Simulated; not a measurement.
## InP under compression and expansion

```cif
data_structure
_symmetry_space_group_name_H-M 'F-43m'
_symmetry_Int_Tables_number 216
_cell_length_a 5.8610
_cell_length_b 5.8610
_cell_length_c 5.8610
_cell_angle_alpha 90.000
_cell_angle_beta 90.000
_cell_angle_gamma 90.000
_cell_volume 201.33
loop_
_atom_site_label
_atom_site_type_symbol
_atom_site_symmetry_multiplicity
_atom_site_Wyckoff_symbol
_atom_site_fract_x
_atom_site_fract_y
_atom_site_fract_z
_atom_site_occupancy
In1 In 4 a 0.00000 0.00000 0.00000 1
P1 P 4 c 0.25000 0.25000 0.25000 1
```

The runs use the primitive cell with vectors (0.000, 2.930, 2.930), (2.930, 0.000, 2.930), (2.930, 2.930, 0.000) Å, to which the k mesh refers.

The cell is COD entry 1010146, as deposited and not checked against the literature; nothing was relaxed. It is an old determination, and later ones may differ.

Spin–orbit coupling is left out, though it moves levels of the heavy atoms by tenths of an eV or more.

Methods: DFT, PBE, all-electron LAPW, scalar-relativistic; DFT, PBE, PAW with the program's default frozen-core files, scalar-relativistic.

For LAPW: a Γ-centred 11×11×11 k mesh, Fermi–Dirac smearing of 0.03 eV, basis error target 0.25 meV/atom, no spin polarisation. PAW takes a cutoff of 420 eV at this cell. The runs share mesh, smearing and spin set-up. Plane-wave (PAW) pressures include the program's estimate of the Pulay term.

The cell above is scaled evenly, with fractional coordinates and shape held.

```
V/V(cell)  V (Å³/atom)  P, LAPW (GPa)  P, PAW (GPa)  gap on the k mesh, LAPW (eV)  free energy over the lowest listed, PAW (meV/atom)
   0.9500       23.908           7.62          7.63                          0.99                                                55.2
   0.9750       24.537           5.34          5.34                          0.85                                                29.8
   1.0000       25.167           3.34          3.34                          0.71                                                12.8
   1.0250       25.796           1.60          1.60                          0.58                                                 3.2
   1.0500       26.425           0.07          0.07                          0.45                                                 0.0
```

Cost: 10 timed runs behind this (inputs of 2 atoms) needed 4.2 to 34 s of wall time each (median 17 s), on one thread (processor not recorded). Launch command: `dft run input.yaml --threads 1 --pin off --max-ram 2048MiB --backend cpu --events-out ev --progress --plain --runs-dir out`. The program was a development build.
